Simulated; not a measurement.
Input of a run:

The input input.yaml:

```yaml
crystal:
  lattice:
    - [0.0, 2.92585, 2.92585]
    - [2.92585, 0.0, 2.92585]
    - [2.92585, 2.92585, 0.0]
  atoms:
    - { symbol: Hg, position: [0.0, 0.0, 0.0] }
    - { symbol: S, position: [0.75, 0.75, 0.75] }
kpoints:
  mp_grid: { grid: [6, 6, 6] }
scf:
  occupations: { method: fermi_dirac, width: 0.05 }
hamiltonian:
  xc: pbesol
  pseudopotentials: { kind: all_electron, lapw: { basis_error: 0.001 } }
output: {}
phonons:
  method: fd
  supercell: [1, 1, 1]
```

Potentials or basis: all-electron LAPW, scalar-relativistic.

Run with:

```bash
$ dft run input.yaml --threads 1 --pin off --max-ram 3072MiB --backend cpu --events-out ev --progress --plain --runs-dir out
```

(1) Predict the highest phonon frequency at Γ.

(2) Predict the band gap on the k mesh.

## Answers

(1) 176 cm⁻¹.

(2) none (metal or under the smearing width).

Caveat: a metal's response needs a denser mesh.

Run time: the PBEsol phonon run behind this took 96 s of wall time on one thread of Intel Xeon at 2.5 GHz (Skylake/Cascade Lake), with a peak memory of 0.39 GiB. The host was shared, so the time is rough. The program was a development build.
